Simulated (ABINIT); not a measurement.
Write the native input for ABINIT 10.8.3 (patched build) that does the following.

```
Task                : single point
Functional          : LDA
Potentials or basis : JTH PAW LDA v2.0
Cutoff              : 544 eV
k mesh              : 10 × 10 × 10
Occupations         : fermi-dirac, width 0.05 eV
Spin                : no spin polarisation
Fine-grid cutoff    : 1088.46 eV
```

HgS:

```xyz
2
Lattice="0.0000 2.7908 2.7908 2.7908 0.0000 2.7908 2.7908 2.7908 0.0000" Properties=species:S:1:pos:R:3 pbc="T T T"
Hg    0.0000    0.0000    0.0000
S     2.7908    2.7908    2.7908
```

Measurements of this composition are mostly on another form, of space group No. 152.

One way to write it, as run:

run.abi

```
# Pseudopotentials
pp_dirpath "./"
pseudos "Hg.LDA_PW-JTH.xml, S.LDA_PW-JTH.xml"

# Structure
acell 3.9467377124 3.9467377124 3.9467377124 Angstrom
rprim
     0.0000000000     0.7071067812     0.7071067812
     0.7071067812     0.0000000000     0.7071067812
     0.7071067812     0.7071067812     0.0000000000
ntypat 2
znucl 80 16
natom 2
typat 1 2
xred
     0.0000000000     0.0000000000     0.0000000000
     0.5000000000     0.5000000000     0.5000000000

# Plane-wave basis
ecut 20.0
pawecutdg 40.0

# k points
kptopt 1
ngkpt 10 10 10
nshiftk 1
shiftk 0.0 0.0 0.0

# Exchange and correlation
ixc 7

# Bands and occupations
nband 13
occopt 3
tsmear 0.05 eV

# SCF cycle
nstep 100
tolvrs 1.0e-9

# Output
iomode 3
prtwf 0
prtden 0
prteig 0
prtebands 0
enunit 2
```

Potentials or basis: JTH PAW LDA v2.0.

Launch:

```sh
$ abinit run.abi > log 2>&1
```

Results of the run:

* Pressure: -7.0 GPa
* Band gap on the k mesh: none (metal or under the smearing width)
* Valence electrons inside the program's atomic spheres: Hg 9.87; S 3.46

Run time: 58 s on 1 thread of Arm Neoverse V2, with other jobs on the host, peak memory 0.12 GiB.
